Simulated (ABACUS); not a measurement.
RbAu:

```xyz
2
Lattice="4.0980 0.0000 0.0000 0.0000 4.0980 0.0000 0.0000 0.0000 4.0980" Properties=species:S:1:pos:R:3 pbc="T T T"
Au    0.0000    0.0000    0.0000
Rb    2.0490    2.0490    2.0490
```

| Property | Result |
| --- | --- |
| Program | ABACUS 3.10.1 |
| Task | single point |
| Functional | PBE |
| Potentials or basis | PseudoDojo NC SR 0.4.1 PBE standard |
| Cutoff | 1034 eV |
| Density cutoff | 4136 eV |
| Basis | plane waves |
| k mesh | 7 × 7 × 7 |
| Occupations | fermi-dirac, width 0.05 eV |
| Spin | no spin polarisation |

On this cell: pressure 1.0 GPa; largest force zero by symmetry; band gap on the k mesh 1.11 eV, indirect (least direct gap 2.35 eV).

The same run follows on a disturbed copy (atoms moved at random, drawn with an rms of 0.05 Å):

```
Au Rb
1.0
     4.09800    0.00000    0.00000
     0.00000    4.09800    0.00000
     0.00000    0.00000    4.09800
Au Rb
1 1
Direct
  0.00046 0.00091 0.99898
  0.49889 0.50200 0.49060
```

**Question.** What does the disturbed cell give?

**Answer.** The energy moves by +0.3 meV/atom; pressure 1.0 GPa; largest force 0.036 eV/Å; band gap on the k mesh 1.11 eV, indirect (least direct gap 2.35 eV).

Forces on the atoms (eV/Å):
```
Au  -0.007  0.005 -0.035
Rb   0.007 -0.005  0.035
```

Caveats: spin-orbit coupling is left out, which moves the levels of the heavy elements; an odd mesh through Γ misses points on the zone boundary, where band edges often lie.

Time and hardware: of two timed runs behind this (PBE single point; inputs of 2 atoms), the shorter needed 9.3 s of wall time and the longer 83 s, on 4 MPI ranks of Intel Xeon Platinum 8259CL (Skylake/Cascade Lake). Launch command: `OMP_NUM_THREADS=1 mpirun -np 4 abacus > log`. The hosts were shared with other jobs, which can slow a run.
